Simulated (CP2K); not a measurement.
## Cr under changes of volume

One of the cells (14.066 Å³/atom); the others are scaled copies at fixed shape and fractional positions:

```
CELL_PARAMETERS angstrom
2.71400 0.00000 0.00000
-1.35700 2.35039 0.00000
0.00000 0.00000 4.41000
ATOMIC_POSITIONS crystal
Cr 0.66667 0.33333 0.75000
Cr 0.33333 0.66667 0.25000
```

This isn't the form of Cr at room conditions, which is bcc.

```yaml
Program: CP2K 2026.2
Functional: PBEsol
Potentials_or_basis: GTH_POTENTIALS Cr GTH-PBE-q14; TZVP-MOLOPT-SR-GTH basis
Density_cutoff: 6803 eV
k_mesh: 11 × 11 × 6
Occupations: fermi-dirac, width 0.05 eV
Spin: collinear spin, ferromagnetic start
Starting_moments: "[3.0, 3.0] μB"
```

| volume (Å³/atom) | energy over the lowest point (meV/atom) | pressure (GPa) | moment (μB per cell) |
| --- | --- | --- | --- |
| 13.222 | 0.00 | -25.2 | 1.61 |
| 13.503 | 46.08 | -27.4 | 1.76 |
| 13.784 | 96.20 | -29.1 | 1.99 |
| 14.066 | ? | ? | ? |
| 14.347 | 200.67 | -30.7 | 2.62 |
| 14.628 | 254.63 | -31.4 | 2.84 |

Problem. What does the run at 14.066 Å³/atom give?

Solution. Energy over the lowest point 147.79 meV/atom; pressure -29.9 GPa; moment 2.35 μB per cell.

Worked out: A Birch-Murnaghan fit of order 3 (a polynomial in V^(-2/3)) to the other rows has no minimum within the range. It gives 147.78 meV/atom at 14.066 Å³/atom, against the run's 147.79, and -dE/dV = -29.9 GPa, against -29.9. A parabola through the other rows of the moment, of slope 0.968 μB per Å³/atom there, gives 2.27 μB, against the run's 2.35.

Energies are extrapolated to zero smearing.

Caveats: the potentials were made for another functional, which shifts forces and pressure; the basis of atomic orbitals isn't converged, which shifts pressures, moduli and gaps.

Time and hardware: 6 timed runs behind this (PBEsol single point; inputs of 2 atoms) took 3.4 to 10 min of wall time each (median 6.7 min), on one thread of Arm Neoverse V2. Launch command: `OMP_NUM_THREADS=1 cp2k.psmp -i cr_eos.inp -o cr_eos.out`. The hosts were shared with other jobs, which can slow a run.
